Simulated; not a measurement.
A relaxation computed with an electronic-structure code, from input to last step.

```yaml
crystal:
  lattice:
    - [1.404319823, 0.8107844278, 4.6493216063]
    - [-1.404319823, 0.8107844278, 4.6493216063]
    - [0.0, -1.6215688557, 4.6493216063]
  atoms:
    - { symbol: Li, position: [0.0, 0.0, 0.0] }
    - { symbol: Co, position: [0.5, 0.5, 0.5] }
    - { symbol: O, position: [0.2395719808, 0.2395719808, 0.2395719808] }
    - { symbol: O, position: [0.7604280192, 0.7604280192, 0.7604280192] }
basis:
  ecutwfc: 500
kpoints:
  mp_grid: { grid: [12, 12, 12] }
hamiltonian:
  xc: r2scan
scf:
  occupations: { method: gaussian, width: 0.02 }
output:
  forces: true
  stress: true
  eigenvalues: true
  write_density: true
  write_potential: true
  elf: true
  volumetric_format: npy
relax:
  adjacent_minimum: "off"
  f_tol: 0.005
  max_steps: 80
  cell: { stress_tol: 0.05 }
```

```bash
dft run input.yaml --threads 1 --pin off --max-ram 2560MiB --backend cpu --events-out ev --progress --plain --runs-dir out
```

The calculation used DFT r2SCAN, scalar-relativistic, plane waves, PAW.

Of 3 frames 3 are shown, positions in Å and forces in eV/Å; the SCF threshold varies from step to step. Steps run on the plane waves of an earlier cell, with a Pulay correction in the pressure. The basis is chosen afresh for the last frame, the zero of the energies, and at times for earlier ones too; energy and pressure step there, also at an unchanged geometry. Spin polarisation was left out; whether the Co atoms would carry moments isn't shown by this run.

```xyz
4
Lattice="1.4043 0.8108 4.6493 -1.4043 0.8108 4.6493 0.0000 -1.6216 4.6493" Properties=species:S:1:pos:R:3:forces:R:3 pbc="T T T" step=1 free_energy_over_end_meV_per_atom=0.00 pressure_GPa=0.05
Li    0.0000    0.0000    0.0000    0.0000    0.0000    0.0000
Co    0.0000    0.0000    6.9740    0.0000    0.0000    0.0000
O     0.0000    0.0000    3.3415    0.0000    0.0000    0.0074
O     0.0000    0.0000   10.6064    0.0000    0.0000   -0.0074
4
Lattice="1.4044 0.8108 4.6486 -1.4044 0.8108 4.6486 0.0000 -1.6217 4.6486" Properties=species:S:1:pos:R:3:forces:R:3 pbc="T T T" step=2 free_energy_over_end_meV_per_atom=0.00 pressure_GPa=0.02
Li    0.0000    0.0000    0.0000    0.0000    0.0000    0.0000
Co    0.0000    0.0000    6.9729    0.0000    0.0000    0.0000
O     0.0000    0.0000    3.3412    0.0000    0.0000    0.0040
O     0.0000    0.0000   10.6046    0.0000    0.0000   -0.0040
4
Lattice="1.4044 0.8108 4.6486 -1.4044 0.8108 4.6486 0.0000 -1.6217 4.6486" Properties=species:S:1:pos:R:3:forces:R:3 pbc="T T T" step=3 free_energy_over_end_meV_per_atom=0.00 pressure_GPa=0.02
Li    0.0000    0.0000    0.0000    0.0000    0.0000    0.0000
Co    0.0000    0.0000    6.9729    0.0000    0.0000    0.0000
O     0.0000    0.0000    3.3412    0.0000    0.0000    0.0040
O     0.0000    0.0000   10.6046    0.0000    0.0000   -0.0040
```

The r2SCAN cell relaxation behind this (4 atoms in its input) took 61 s of wall time on one thread (processor not recorded). The program was a development build.
